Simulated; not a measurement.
## MoSe2: a film clamped to a substrate

Computed with DFT PBE+D3(BJ), scalar-relativistic, plane waves, PAW. The runs took a 420 eV cutoff, a Γ-centred 12×12×2 mesh and Gaussian smearing (0.05 eV). No spin polarisation. Energies are free energies at this smearing, counted from the undisturbed cell; pressure is positive in compression.

The undisturbed cell (relaxed at this level):

```
CELL_PARAMETERS angstrom
3.27700 0.00000 0.00000
-1.63850 2.83797 0.00000
0.00000 0.00000 12.73390
ATOMIC_POSITIONS crystal
Mo 0.66667 0.33333 0.25004
Mo 0.33333 0.66667 0.74996
Se 0.33333 0.66667 0.38150
Se 0.66667 0.33333 0.88143
Se 0.33333 0.66667 0.11857
Se 0.66667 0.33333 0.61850
```

The cell (6 atoms, V0 = 118.43 Å³) is strained by p along both x and y and by q along z, fractional coordinates fixed. τp = (1/V0) ∂E/∂p = (σxx + σyy)(1 + p)(1 + q) and τq = (1/V0) ∂E/∂q = σzz(1 + p)², with tension positive.

```
     p q  ΔE (meV/atom)  τp (GPa)  τq (GPa)
 0.000   0.000           0.00      0.00      0.01
-0.015   0.000           8.13     -8.97     -2.80
 0.015   0.000           7.52      7.99      2.53
 0.000  -0.015           3.82     -2.77     -4.19
 0.000   0.015           3.66      2.56      3.90
```

Problem. Get the second derivatives of the energy density.

Solution. Central differences give A = ∂τp/∂p = 565 GPa (C11 + C22 + 2 C12), C = ∂τq/∂q = 270 GPa (C33) and the cross term B = ∂τq/∂p = 178 GPa (C13 + C23); ∂τp/∂q = 178 GPa must equal B, and any difference shows higher-order terms. The ions are clamped.

Problem. A film of this crystal grows with z along the normal on a substrate that imposes p. How does its thickness respond, and what does the misfit cost?

Solution. Count p and q from the stress-free cell. A free surface needs τq = 0, so q = −(B/C) p = -0.66 p. The energy density left is (A − B²/C) p²/2 = M p², with the biaxial modulus M = 224 GPa; a misfit of 1 % costs 2.76 meV/atom, against 3.48 meV/atom if the thickness were held.

At p = -0.030 the energies along q are 73.2 (q = -0.030), 49.0 (q = -0.015), 33.8 (q = 0.000), 27.0 (q = 0.015), 27.9 (q = 0.030) meV/atom.

Problem. Does the linear rule hold at this misfit?

Solution. A parabola through the lowest point and its neighbours has its minimum at q = 0.021, 26.4 meV/atom. With the stress left in the starting cell, τp0 and τq0, linear elasticity gives q = −(τq0 + Bp)/C = 0.020 and E = V0(τp0 p + τq0 q + Ap²/2 + Bpq + Cq²/2)/N = 24.9 meV/atom. The two agree within a tenth in energy.

Forces appear on the atoms along this scan, and letting them relax would lower the energy and soften the response.

Cost: 25 runs of about 6.2 core-minutes in all, on Intel Xeon Processor @ 2.70GHz (shared hosts).

The 270 GPa found for C33 is far too stiff for a van der Waals crystal, whose c axis is known to be soft. Scaling all heights together stretches the Se–Mo–Se layers in the same proportion as the gap between them, which strains the covalent Mo–Se bonds, so the constant mostly measures those bonds. In a real film the weakly bound gap would take up most of a normal load, while the response to misfit would come largely from the Se atoms shifting in height to preserve the Mo–Se bond length. The ratio of -0.66 therefore describes a uniformly scaled cell and shouldn't be used to predict a film's thickness.

Compression costs more than equal tension along both directions, as expected when short-range repulsion steepens faster than bonding weakens. The same anharmonicity probably explains why the linear estimate at p = -0.030, 24.9 meV/atom, falls below the scanned minimum of 26.4 meV/atom. That agreement supports the elastic expansion within the constrained cell, but doesn't validate its constants for a real film.
